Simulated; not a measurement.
**ReB2: further runs on the relaxed cell**

One table from this session's results is given with a row withheld; the runs are named, their logs left out.

Method: DFT PBE, scalar-relativistic, plane waves, PAW.

1 further run of the same task is left out (set aside as unsound or not needed).

### The structure to begin with

It takes space group P6_3/mmc (No. 194, hexagonal). The conventional cell has a = 2.910 Å, b = 2.910 Å, c = 7.497 Å, α = 90.00°, β = 90.00°, γ = 120.00°. Re (site symmetry -6m2) has 8 B at 2.23 to 2.26 Å as nearest neighbours. B (site symmetry 3m) has 3 B at 1.83 Å and 4 Re at 2.23 to 2.26 Å as nearest neighbours.

Coordinates:

```cif
data_structure
_symmetry_space_group_name_H-M 'P6_3/mmc'
_symmetry_Int_Tables_number 194
_cell_length_a 2.9099
_cell_length_b 2.9099
_cell_length_c 7.4968
_cell_angle_alpha 90.000
_cell_angle_beta 90.000
_cell_angle_gamma 120.000
_cell_volume 54.97
loop_
_atom_site_label
_atom_site_type_symbol
_atom_site_symmetry_multiplicity
_atom_site_Wyckoff_symbol
_atom_site_fract_x
_atom_site_fract_y
_atom_site_fract_z
_atom_site_occupancy
Re1 Re 2 c 0.33333 0.66667 0.25000 1
B1 B 4 f 0.33333 0.66667 0.54762 1
```

It is the result of an earlier relaxation at this level (volume 9.16 Å³/atom; gap on the mesh: none (metal)).

Set-up of the first run:

Input file input.yaml:

```yaml
crystal:
  lattice:
    - [2.9098657298, 0.0, 0.0]
    - [-1.4549328649, 2.5200176436, 0.0]
    - [0.0, 0.0, 7.4967640618]
  atoms:
    - { symbol: Re, position: [0.3333333333, 0.6666666667, 0.25] }
    - { symbol: Re, position: [0.6666666667, 0.3333333333, 0.75] }
    - { symbol: B, position: [0.3333333333, 0.6666666667, 0.5476184152] }
    - { symbol: B, position: [0.6666666667, 0.3333333333, 0.0476184152] }
    - { symbol: B, position: [0.3333333333, 0.6666666667, 0.9523815848] }
    - { symbol: B, position: [0.6666666667, 0.3333333333, 0.4523815848] }
basis:
  ecutwfc: 420
kpoints:
  mp_grid: { grid: [15, 15, 6] }
hamiltonian:
  xc: pbesol
scf:
  occupations: { method: gaussian, width: 0.1 }
output:
  forces: true
  stress: true
  eigenvalues: true
  write_density: true
  write_potential: true
  elf: true
  volumetric_format: npy
relax:
  adjacent_minimum: "off"
  f_tol: 0.005
  max_steps: 50
  cell: { stress_tol: 0.05 }
```

Launch:

```bash
> dft run input.yaml --threads 2 --pin off --max-ram 5120MiB --backend cpu --events-out ev --progress --plain --runs-dir out
```

Steps of the session up to this table: Relaxing with PBEsol; Relaxing with PBE+D3(BJ); Relaxing with LDA; The cell under r2SCAN.

One table of the session follows, with a row left open; its other results are not shown here.

It belongs to the step «Relaxed cells side by side». 

| functional | a (Å) | b (Å) | c (Å) | volume (Å³/atom) |
| --- | --- | --- | --- | --- |
| PBE | 2.910 | 2.910 | 7.497 | 9.16 |
| PBEsol | 2.890 | 2.890 | 7.456 | 8.99 |
| PBE+D3(BJ) | ? | ? | ? | ? |
| LDA | 2.873 | 2.873 | 7.417 | 8.83 |
| r2SCAN | 2.902 | 2.902 | 7.463 | 9.07 |

Q: Estimate the row for PBE+D3(BJ) from the others.

As computed: a (Å): 2.887; b (Å): 2.887; c (Å): 7.463; volume (Å³/atom): 8.98. In the column «a (Å)» it lies between LDA (2.873) and PBEsol (2.890).

Wall-clock times with 6 atoms in the input, where recorded: PBE cell relaxation, 20 s; PBE+D3(BJ) cell relaxation, 22 s; PBEsol cell relaxation, 24 s; LDA cell relaxation, 25 s; r2SCAN cell relaxation, 36 s. They ran on 2 threads of Arm Neoverse V2. The times give a sense of scale, and aren't a controlled comparison. The hosts were shared with other jobs. The program was a development build.
